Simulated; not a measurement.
What holds solid HgI2 together

Theory: DFT PBE+D3(BJ), scalar-relativistic, plane waves, PAW.

Plane waves to 420 eV, a k mesh through Γ of 6×6×2 on the computed 6-atom cell and Gaussian smearing (0.02 eV); no spin polarisation.

```
Hg I
1.0
     2.28214   -3.74451    0.00000
     2.28214    3.74451    0.00000
     0.00000    0.00000   13.57279
Hg I
2 4
Direct
  0.34880 0.65120 0.99625
  0.65120 0.34880 0.49625
  0.08941 0.91059 0.85981
  0.91059 0.08941 0.35981
  0.60865 0.39135 0.13214
  0.39135 0.60865 0.63214
```

The relaxed cell holds 2 HgI2 at 116.0 Å³ each. Per molecule the crystal lies 1.0283 eV below the molecule frozen in its crystal shape, and that shape lies 0.0692 eV above the relaxed free molecule.

Task: Put the lattice energy together, estimate the enthalpy of sublimation and the cohesive energy density, and say what binds the crystal.

Result: E_latt = −1.0283 + 0.0692 = -0.9591 eV = -92.5 kJ/mol: the molecule pays 6.7 % of its binding as strain. For rigid molecules with classical lattice modes the gas has 5/2 RT of translation and rotation plus RT of pV, the crystal 5 RT in its lattice modes, so ΔH_sub ≈ −E_latt − (3/2)RT = 92.5 − 3.7 = 88.8 kJ/mol at 298 K (a solid that melts lower is measured colder, with a smaller RT term). The cohesive energy density is −E_latt per molar volume, 92.5 kJ/mol / 69.8 cm³/mol = 1325 MPa, and its root, 36 MPa^½, is the solid's counterpart of a solubility parameter (the liquid's is smaller). The D3 term adds -0.835 eV between molecules, 81 % of the binding at this geometry. The share depends on the functional that the correction is paired with. The Kohn–Sham gap is 3.13 eV in the free molecule, 2.69 eV in the molecule frozen in its crystal shape and 1.70 eV on the crystal's mesh. The change of shape alone narrows it by 0.44 eV. From the frozen molecule to the crystal it shows a narrowing, by band width and the neighbours' field; the polarisation that lowers true ionisation gaps in solids isn't in these levels.

Quantum lattice modes, thermal expansion and changes of the internal vibrations are left out, each worth up to a few kJ/mol.

Spin-orbit coupling is left out.

Cost: 3 runs of about 5.2 core-minutes in all, on Intel Xeon Platinum 8488C (Sapphire Rapids) (shared hosts).